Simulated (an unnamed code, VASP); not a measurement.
**One calculation of AlPt, two programs**

```
CELL_PARAMETERS angstrom
3.06231 0.00000 0.00000
0.00000 3.05944 0.00004
0.00000 0.00004 3.05993
ATOMIC_POSITIONS crystal
Al 0.00000 0.00000 0.00000
Pt 0.50000 0.50000 0.50000
```

Change from the starting cell: all atoms moved at random, sigma 0.15 Å a component; relaxed back.

Alike in both runs: functional PBEsol; k mesh 12 × 12 × 12; occupations gaussian, width 0.15 eV; no spin polarisation.

The unnamed code relaxed the structure, and its values are those at the end. VASP's run is a single point on that final structure, the one shown.

|  | VASP | unnamed code |
| --- | --- | --- |
| version | VASP 6.6.1 | unnamed code |
| potentials or method | VASP PAW PBE potentials, release 64 (Al, Pt) | scalar-relativistic, plane waves, PAW |
| plane-wave cutoff (eV) | 520 | 420 |
| valence electrons in the cell | 13 | 21 |

```csv
,VASP,unnamed code,unnamed code less VASP
gap on the k mesh at the Fermi level (eV),none,none,-
pressure (GPa),0.0,0.0,+0.02
```

A gap of «none» marks a metal or a gap that the smearing closes. The two sets of potentials don't hold the same shells in valence.

Caveats: the PAW data sets were made with another functional, which shifts forces and pressure a little (VASP). Spin-orbit coupling is left out, which matters for the levels of Pt.

Run times:

- unnamed code: 156 s of wall time on 1 thread of an Arm Neoverse V2, started by `dft run input.yaml --threads 1 --pin off --max-ram 2560MiB --backend cpu --events-out ev --progress --plain --runs-dir out`.

Each run was timed once on a shared host, so it is rough. The unnamed code's time covers its whole relaxation, of 5 steps. The unnamed code was a development build. These times show the scale of the cost.
